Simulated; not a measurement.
A plane-wave DFT run (scalar-relativistic PAW potentials unless the input names others): input and command.

```yaml
crystal:
  lattice:
    - [3.560595159, 0.0, 0.0]
    - [-1.7802975795, 3.0835658603, 0.0]
    - [0.0, 0.0, 17.38239018]
  atoms:
    - { symbol: Te, position: [0.3333333333, 0.6666666667, 0.89683313] }
    - { symbol: Te, position: [0.3333333333, 0.6666666667, 0.10316687] }
    - { symbol: W, position: [0.0, 0.0, 0.0] }
basis:
  ecutwfc: 420
kpoints:
  mp_grid: { grid: [12, 12, 2] }
hamiltonian:
  xc: pbe
  dispersion: d3bj
scf:
  occupations: { method: methfessel_paxton, width: 0.3 }
  lower_state_search: light
output:
  forces: true
  eigenvalues: true
  stress: true
```

```bash
dft run input.yaml --threads 1 --pin off --max-ram 2560MiB --backend cpu --events-out ev --progress --plain --runs-dir out
```

Abridged log:
```
Basis set: ecut = 420 eV, 3677 PW (Γ), exchange–correlation on 48×48×240 points (8 copies of the dense FFT grid, shifted against one another)
Bands: 28, of which v1, the nominal top of the filled ones, is band 23 counted from 1 (22 counted from 0)
Symmetry: 12 space group operations
k-points: 38 of 288 (time reversal used)
SCF iter   1: F=—  HF=-24346.063928 eV  |F-HF|=—  |Δ(HF+E_count)|=         —  Δρ=2.81e-3  dr2=6.97e-3  ethr=1.77e-3  ⟨swp⟩=8.1  Hψ=5130  notcnv=0
SCF iter   2: F=—  HF=-24346.069972 eV  |F-HF|=—  |Δ(HF+E_count)|=   6.04e-3  S|Δr|=    0.00e0  Δρ=1.53e-3  dr2=2.10e-3  ethr=1.51e-5  ⟨swp⟩=2.2  Hψ=2147  notcnv=0
SCF iter   3: F=—  HF=-24346.072593 eV  |F-HF|=—  |Δ(HF+E_count)|=   2.62e-3  S|Δr|=    0.00e0  Δρ=2.47e-4  dr2=1.77e-4  ethr=4.57e-6  ⟨swp⟩=2.0  Hψ=1393  notcnv=0
SCF iter   4: F=—  HF=-24346.072600 eV  |F-HF|=—  |Δ(HF+E_count)|=   6.78e-6  S|Δr|=    0.00e0  Δρ=1.22e-4  dr2=1.08e-4  ethr=3.84e-7  ⟨swp⟩=2.4  Hψ=1919  notcnv=0
SCF iter   5: F=—  HF=-24346.072588 eV  |F-HF|=—  |Δ(HF+E_count)|=   1.14e-5  S|Δr|=    0.00e0  Δρ=4.73e-5  dr2=8.71e-6  ethr=2.34e-7  ⟨swp⟩=2.0  Hψ=1208  notcnv=0
SCF iter   6: F=—  HF=-24346.072627 eV  |F-HF|=—  |Δ(HF+E_count)|=   3.90e-5  S|Δr|=    0.00e0  Δρ=1.64e-5  dr2=1.12e-6  ethr=1.89e-8  ⟨swp⟩=2.0  Hψ=1352  notcnv=0
SCF iter   7: F=—  HF=-24346.072627 eV  |F-HF|=—  |Δ(HF+E_count)|=   3.74e-7  S|Δr|=    0.00e0  Δρ=4.33e-6  dr2=1.02e-7  ethr=2.43e-9  ⟨swp⟩=2.0  Hψ=1375  notcnv=0
SCF iter   8: F=-24346.072627 eV  HF=-24346.072627 eV  |F-HF|=1.74e-9  |Δ(HF+E_count)|=   1.71e-8  S|Δr|=    0.00e0  Δρ=1.02e-6  dr2=4.44e-9  ethr=2.17e-10  ⟨swp⟩=8.4  Hψ=4663  notcnv=0
WARN: on these k-points the computed levels leave a gap of 1.0207 eV at the electron count, 3.4 widths of the methfessel_paxton smearing (0.3000 eV); against the step filling of these same bands (every level under the gap full, every level over it empty) smearing changes F+E_penalty+E_count by +0.130 meV and its σ→0 estimate by -0.128 meV; at least one of the two is larger in size than the energy tolerance (0.100 meV). If the cell is an insulator that change is an error of the smearing: set scf.occupations.method: fixed, or narrow scf.occupations.width until neither of the two is larger in siz ...
SCF 1 converged in 8 iterations: F = -24346.072627 eV  dr2 = 4.44e-9
SCF converged after 8 iterations
Stability not checked: this state was not tested for a lower state beside it, because cold or Methfessel-Paxton smearing, or corrected tetrahedra, fill the levels in a way that the test cannot read (fill_not_monotonic; see scf.lower_state_search)
Free energy (F): -24346.072627 eV
Harris-Foulkes:  -24346.072627 eV  (|F-HF|=1.74e-9)
Internal energy: -24346.073658 eV  (E = F + TS)
E sigma→0 (E₀):  -24346.072885 eV
Entropy (-TS):   0.001030 eV (0.343 meV/atom)
Fermi energy:    2.705882 eV
Step filling:    the computed levels leave a gap of 1.0207 eV = 3.4 smearing widths at the electron count; against every level under it full and every level over it empty, smearing changes F+E_penalty+E_count by +0.130 meV and its σ→0 estimate by -0.128 meV
  E_disp       = -1.144600  (pairwise vdW)
--- Forces (eV/Å), atoms counted from 1 ---
  atom   1  Te     0.00000000     0.00000000    -0.15602466
  atom   2  Te     0.00000000     0.00000000     0.15602466
  atom   3  W      0.00000000     0.00000000     0.00000000
--- Stress (GPa, compression-positive) ---
       -0.687918       0.000000       0.000000
        0.000000      -0.687918       0.000000
        0.000000       0.000000       0.452589
  P = ⅓ Tr σ = -0.3077 GPa (-3.077 kbar)
```

Apart from outputs and empty bands, the input differs from a reference run on usual settings in scf.occupations.method: "gaussian" → "methfessel_paxton"; scf.occupations.width: 0.05 → 0.3; scf.lower_state_search: not typed → "light". The reference, at the same geometry (not necessarily relaxed), gave pressure -0.31 GPa, largest force 0.156 eV/Å, gap on the mesh 1.02 eV. This run converged in 8 SCF iterations (reference: 7) with an energy at zero smearing 0.04 meV/atom below the reference's, pressure -0.31 GPa, largest force 0.156 eV/Å, gap on the mesh 1.02 eV. Its smearing width is looser than usual, yet energy, pressure and forces hardly moved.

It took 28 s on 1 thread of Intel(R) Xeon(R) Processor @ 2.50GHz (Skylake/Cascade Lake) (shared host), peak memory 0.48 GiB.